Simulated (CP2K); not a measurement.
The system is ZrSeS.

```
CELL_PARAMETERS angstrom
3.75002 0.00000 0.00000
-1.87501 3.24762 0.00000
0.00000 0.00000 6.23482
ATOMIC_POSITIONS crystal
Zr 0.00000 0.00000 0.01251
Se 0.66667 0.33333 0.75338
S 0.33333 0.66667 0.23411
```

The cell comes from a database or a generator and needn't be the stable form of this composition.

Base run:

```yaml
Program: CP2K 2026.2
Functional: TASK
Potentials_or_basis: POTENTIAL_UZH Zr GTH-SCAN-q12, Se GTH-SCAN-q6, S GTH-SCAN-q6; TZVP-MOLOPT-SCAN-GTH basis
Density_cutoff: 9524 eV
k_mesh: 8 × 8 × 5
Occupations: fermi-dirac, width 0.05 eV
Spin: no spin polarisation
```

Its results: band gap on the k mesh 1.46 eV, indirect (least direct gap 1.99 eV); pressure 5.3 GPa; largest force 0.173 eV/Å.

Question: The run is repeated on the same cell with these changes: functional from TASK to SCAN. What comes out?

Answer: Band gap on the k mesh 1.05 eV, indirect (least direct gap 1.62 eV); pressure -0.3 GPa; largest force 0.051 eV/Å.

Caveats: the basis of atomic orbitals isn't converged, which shifts pressures, moduli and gaps; the potentials were made for another functional, which shifts forces and pressure (some runs).

Wall-clock times with 3 atoms in the input: SCAN band structure, 1.9 min; TASK band structure, 2.1 min. They ran on one thread of Arm Neoverse V2. Launch command: `OMP_NUM_THREADS=1 cp2k.psmp -i zrses_bands.inp -o zrses_bands.out`. Each time covers all that its run computed. The hosts were shared with other jobs, which can slow a run.
